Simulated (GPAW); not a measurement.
Input of a GPAW 26.7.0 run:

File run.py:

```python
from ase.dft.bandgap import bandgap
from ase.io import read, write
from ase.units import GPa
from gpaw import GPAW, PW

atoms = read('POSCAR')

calc = GPAW(mode=PW(600),
            xc='PBE',
            kpts={'size': (5, 5, 3), 'gamma': True},
            occupations={'name': 'fermi-dirac', 'width': 0.05},
            nbands=43,
            maxiter=120,
            txt='gpaw.txt')
atoms.calc = calc
energy = atoms.get_potential_energy()
forces = atoms.get_forces()
stress = atoms.get_stress()
calc.write('gs.gpw')
write('result.traj', atoms)
print(f'Energy: {energy:.6f} eV')
print('Forces (eV/A):')
print(forces.round(4))
print('Stress (GPa):', (stress / GPa).round(3))
print('Fermi level:', round(calc.get_fermi_level(), 4), 'eV')
print(f'Gap: {bandgap(calc)[0]:.4f} eV, direct: {bandgap(calc, direct=True)[0]:.4f} eV')
```

File POSCAR:

```
ZrO2
1.0
   -0.1005033800     -2.6276995800     -2.5360762700
   -2.6371141800     -0.0919050300     -2.5446746200
    2.5062298200      2.5226102800     -4.8665598500
Zr O
2 4
Direct
    0.5038001100      0.4876747300      0.5160189100
    0.0001394400      0.0202298700      0.9884092400
    0.1321851500      0.1154783200      0.6181070600
    0.6182510400      0.6163540800      0.1336222800
    0.3945635700      0.3392730800      0.8700399700
    0.8510606800      0.9209899200      0.3738025500
```

Potentials or basis: GPAW PAW data sets (gpaw-data 1.2.1), pw.

Launch:

```sh
$ OMP_NUM_THREADS=1 python run.py
```

What does it give for the largest force?

2.916 eV/Å.

Estimate the pressure.

0.4 GPa.

Stress tensor (GPa, compression positive):
```
-3.80 -1.73 -3.51
-1.73 -5.23 -3.33
-3.51 -3.33 10.26
```

Caveat: the k mesh is coarse; the cutoff is short for stress and forces, so pressures can be off by a GPa or more; an odd mesh through Γ misses points on the zone boundary, where band edges often lie.

A run of the PBE single point behind this (6 atoms in its input) took 93 s (wall time) on one thread of Arm Neoverse V1. The host was shared with other jobs.
